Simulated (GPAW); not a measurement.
A run of GPAW 26.7.0:

Contents of run.py:

```python
import numpy as np
from ase.dft.bandgap import bandgap
from ase.io import read, write
from gpaw import GPAW, PW
from gpaw.response.df import DielectricFunction

atoms = read('Cu2O.cif')

calc = GPAW(mode=PW(650),
            xc='PBE',
            kpts={'size': (4, 4, 4), 'gamma': True},
            occupations={'name': 'fermi-dirac', 'width': 0.05},
            setups={'Cu': ':d,6.0'},
            nbands=51,
            convergence={'density': 1e-06},
            maxiter=80,
            txt='gpaw.txt')
atoms.calc = calc
energy = atoms.get_potential_energy()
calc.write('gs.gpw')
write('result.traj', atoms)
print(f'Energy: {energy:.6f} eV')
print('Fermi level:', round(calc.get_fermi_level(), 4), 'eV')
print(f'Gap: {bandgap(calc)[0]:.4f} eV, direct: {bandgap(calc, direct=True)[0]:.4f} eV')

for size in [(3, 3, 3), (4, 4, 4)]:
    name = 'x'.join(str(n) for n in size)
    dense = calc.fixed_density(kpts={'size': size, 'gamma': True},
                               nbands=154, convergence={'bands': 148},
                               update_fermi_level=True, txt=f'dense-{name}.txt')
    dense.write(f'{name}.gpw', mode='all')
    df = DielectricFunction(f'{name}.gpw', frequencies=np.array([0.0]), hilbert=False, eta=0.001,
                            ecut=30, nbands=148, intraband=False, txt=f'df-{name}.txt')
    for xc in ['RPA', 'Bootstrap', 'LR0.1']:
        for direction in ['x', 'y', 'z', [0, 1, 1], [1, 0, 1], [1, 1, 0]]:
            e0, e = df.get_macroscopic_dielectric_constant(xc=xc, direction=direction)
            print(f'{name} {xc} {direction}: {e0:.4f} without, {e:.4f} with local fields')
```

File Cu2O.cif:

```cif
data_Cu2O
_cell_length_a 4.26884382
_cell_length_b 4.23152180
_cell_length_c 4.28268181
_cell_angle_alpha 88.11468165
_cell_angle_beta 89.45464811
_cell_angle_gamma 89.21395678
_space_group_name_H-M_alt 'P1'
_space_group_name_Hall 'P 1'
_space_group_IT_number 1
loop_
_space_group_symop_operation_xyz
'x,y,z'
loop_
_atom_site_label
_atom_site_type_symbol
_atom_site_symmetry_multiplicity
_atom_site_Wyckoff_symbol
_atom_site_fract_x
_atom_site_fract_y
_atom_site_fract_z
_atom_site_occupancy
Cu1 Cu 1 a 0.7500000000 0.2500000000 0.7500000000 1
Cu2 Cu 1 a 0.7500000000 0.7500000000 0.2500000000 1
Cu3 Cu 1 a 0.2500000000 0.7500000000 0.7500000000 1
Cu4 Cu 1 a 0.2500000000 0.2500000000 0.2500000000 1
O1 O 1 a 0.5000000000 0.5000000000 0.5000000000 1
O2 O 1 a 0.0000000000 0.0000000000 0.0000000000 1
```

Potentials or basis: GPAW PAW data sets (gpaw-data 1.2.1), pw.

Command:

```sh
$ OMP_NUM_THREADS=1 python run.py
```

Hardware: 1 thread of Arm Neoverse N1, on a shared host.

Estimate the wall time of this run.

It took 42 min on 1 thread of Arm Neoverse N1, with other jobs on the host, peak memory 0.87 GiB. Counts: scf iterations 78, plane waves 2930, bands 51, k points 36.
